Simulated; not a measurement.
Stiffness of GaNi from strained cells

```yaml
crystal:
  lattice:
    - [2.88600, 0.00000, 0.00000]
    - [0.00000, 2.88600, 0.00000]
    - [0.00000, 0.00000, 2.88600]
  atoms:
    - { symbol: Ga, position: [0.00000, 0.00000, 0.00000] }
    - { symbol: Ni, position: [0.50000, 0.50000, 0.50000] }
```

Atom numbers follow the list: Ga1, Ni2.

The cell comes from COD entry 1523760, which wasn't checked; take it as a given geometry.

All numbers below come from an electronic-structure code, DFT, PBE, all-electron LAPW, scalar-relativistic.

The runs use a Γ-centred 14×14×14 k mesh, Fermi–Dirac smearing of 0.08 eV, basis error target 0.25 meV/atom, spin-polarised from start moments Ni2 1.5 μB (the moments died away, and the run ended non-magnetic).

The unstrained cell is at 5.60 GPa. Large strains and very small stresses are left out. Each strain is applied once, with fractional coordinates held (clamped ions), and σ below is the change of stress, positive in tension. One finite strain gives stress–strain coefficients at this pressure with an error of the order of the strain times third-order constants, a few per cent for each per cent of strain. In a metal the k mesh adds noise of tens of per cent to soft shears.

With xy engineering shear strain of -2 %, the run gives σxy = -1.80 GPa and γxy = 2εxy = -0.0200. Which stiffness follows?

C44 (clamped ions) = σxy/γxy = 90 GPa.

Time and hardware: of two timed runs behind this (inputs of 2 atoms), the shorter took 55 s of wall time and the longer 1.8 min, on one thread (processor not recorded). The program was a development build.
